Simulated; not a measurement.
**BeSe: moving Se off its site**

BeSe, F-43m, a = 5.070 Å (as given, not relaxed at this level: 0.6 GPa). The program: LDA, PAW, 420 eV, Γ-centred 10×10×10 mesh on 2 atoms, Gaussian smearing 0.05 eV; no spin polarisation.

```
CELL_PARAMETERS angstrom
0.00000 2.53500 2.53500
2.53500 0.00000 2.53500
2.53500 2.53500 0.00000
ATOMIC_POSITIONS crystal
Be 0.00000 0.00000 0.00000
Se 0.75000 0.75000 0.75000
```

Atom 2 (Se) moves by x along the unit vector (0.000, -0.707, -0.707), with its periodic images; all else is held. y is the free energy of the cell over the start, F the force along the path summed over the moved atoms. Symmetry makes y even in x.

```
  x (Å) y (meV) F (eV/Å)
-0.1000        ?         ?
-0.0500    10.33      0.41
 0.0000     0.00      0.00
 0.0125     0.65     -0.10
 0.0250     2.58     -0.21
 0.0375     5.81     -0.31
 0.0625    16.14     -0.52
 0.0750    23.26     -0.62
 0.0875    31.67     -0.73
```

**Question.** Fit y = c2 x² + c4 x⁴ to the energies of the other rows, give the force constant, and predict energy and force of the missing row.

**Answer.** Least squares on the rows shown. y = 4129.1 x² + 974.02 x⁴. The force constant is 2 c2 = 8.26 eV/Å² (for all images moving together, not for a lone atom). With two atoms in a cubic cell this is the optical mode at Γ without the LO field: ω = 521.5 √(2 c2/μ) = 527 cm⁻¹ for μ = 8.09 u. The force −dy/dx at the missing row is 0.83 eV/Å (computed 0.83). At x = -0.1000 the fit asked for gives 41.39 meV. The run gave 41.39 meV, the same to the digits shown.

Run times: 8 of the runs behind this (LDA single point; inputs of 2 atoms) took 1.8 to 9.3 s of wall time each (median 9.2 s), on one thread (processor not recorded). The program was a development build.
